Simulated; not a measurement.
What does this script print? It uses an electronic-structure code through its Python package.

`scrh3c.py`:
```python
'''One structure of ScRh3C under several functionals.'''

import dft as az

scrh3c = (
    az.Lattice.cubic(4.07473446)
    .space_group(221)
    .atom('Sc', (0.0, 0.0, 0.0))
    .atom('Rh', (0.0, 0.5, 0.5))
    .atom('C', (0.5, 0.5, 0.5))
)

job = (
    scrh3c.calculation()
    .occupations('cold')
    .kpoints(6)
    .basis(21 * az.Ha)
    .stress()
)

rows = []
for value in ['blyp', 'pbesol', 'lda']:
    rep = job.functional(value).run(threads=1, backend='cpu').report
    rows.append((value, rep['free_energy_ev'] / len(rep['lattice']['sites']), rep['n_iterations'], sum(rep['stress_gpa'][i][i] for i in range(3)) / 3, rep['n_kpoints']))

print('  functional   F/atom (eV)    iterations       P (GPa)      k-points')
for row in rows:
    print(f'{str(row[0]):>12s}  {row[1]:12.5f}  {row[2]:12d}  {row[3]:12.3f}  {row[4]:12d}')
```

Running `python scrh3c.py` prints:
```text
  functional   F/atom (eV)    iterations       P (GPa)      k-points
        blyp   -4329.44087             7        12.358            20
      pbesol   -4275.39410             6        -4.937            20
         lda   -4234.11530             6       -10.116            20
```

From lowest to highest: LDA (-10.1 GPa), PBEsol (-4.9 GPa) and BLYP (12.4 GPa). At a fixed cell a lower pressure usually means a smaller equilibrium volume, so LDA prefers the smallest cell and BLYP the largest.

The run is spin-unpolarised. BLYP can be off by several per cent in the lattices of metals, and by several GPa in the pressure at a fixed cell. For a metal this k-point mesh is coarse: on a finer one energies can move by several to tens of meV an atom and pressures by half a GPa or more, differences at one mesh by less. Pressure is positive in compression. This cell is a computed structure, which may not be the phase found in nature. Total energies of different functionals can't be compared; pressures, moments and gaps at this one structure can. The whole script took 10 s on 1 thread of Arm Neoverse V2 (shared host), peak memory 0.45 GiB.
